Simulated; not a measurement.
A run of the program is set up as follows.

Contents of input.yaml:

```yaml
crystal:
  lattice:
    - [-2.835, 2.835, 5.575]
    - [2.835, -2.835, 5.575]
    - [2.835, 2.835, -5.575]
  atoms:
    - { symbol: As, position: [0.139, 0.625, 0.014] }
    - { symbol: As, position: [0.875, 0.861, 0.486] }
    - { symbol: As, position: [0.611, 0.125, 0.986] }
    - { symbol: As, position: [0.375, 0.389, 0.514] }
    - { symbol: Ge, position: [0.25, 0.75, 0.5] }
    - { symbol: Ge, position: [0.5, 0.5, 0.0] }
    - { symbol: Zn, position: [0.75, 0.25, 0.5] }
    - { symbol: Zn, position: [0.0, 0.0, 0.0] }
hamiltonian:
  xc: pbesol
  pseudopotentials: { kind: paw }
kpoints:
  mp_grid: { grid: [7, 7, 7] }
  band_path:
    path:
      - [[0.0, 0.0, 0.0], [0.0, 0.0, 0.5], [-0.1292963864, 0.1292963864, 0.5], [-0.3146481932, 0.3146481932, 0.3146481932], [0.0, 0.0, 0.0], [0.5, 0.5, -0.5], [0.3146481932, 0.6853518068, -0.3146481932], [0.0, 0.5, 0.0], [0.25, 0.25, 0.25], [0.5, 0.5, -0.1292963864], [0.5, 0.5, -0.5]]
      - [[0.0, 0.0, 0.5], [0.25, 0.25, 0.25]]
    npoints: 10
scf:
  occupations: { method: fermi_dirac, width: 0.05 }
  n_extra_bands: 20
output:
  forces: true
  stress: true
  eigenvalues: true
  fatbands: true
```

Potentials or basis: built-in PAW.

Command:

```bash
$ dft run input.yaml --threads 4 --pin off --max-ram 11264MiB --backend cpu --events-out ev --progress --plain --runs-dir out
```

(1) Predict the band gap along the path.

(2) Predict the pressure.

(3) What does it give for the largest force?

## Answers

(1) 0.27 eV, direct.

(2) 0.5 GPa.

(3) 0.871 eV/Å.

Caveat: the PAW data sets come from PBE, with cores solved anew for the run's functional, which leaves a small shift of forces and pressure.

**Measured values to compare with.**

A printed reference work, textbook reports, for a bulk crystal of ZnGeAs2 at 300 K: band gap 1.15 eV.

A measured gap of ZnGeAs2 is 1.15 eV (300 K; a printed reference work, textbook); the calculated 0.27 eV misses it by -0.88 eV. Spin-orbit coupling on As, Ge is left out. The value is that of PBEsol, without temperature or zero-point motion. Semilocal functionals fall short of measured gaps as a rule.

Time and hardware: the PBEsol band structure behind this (8 atoms in its input) took 81 s (wall time) on 4 threads of Arm Neoverse V1, with a peak memory of 1.2 GiB. The host was shared, and the program was a development build.
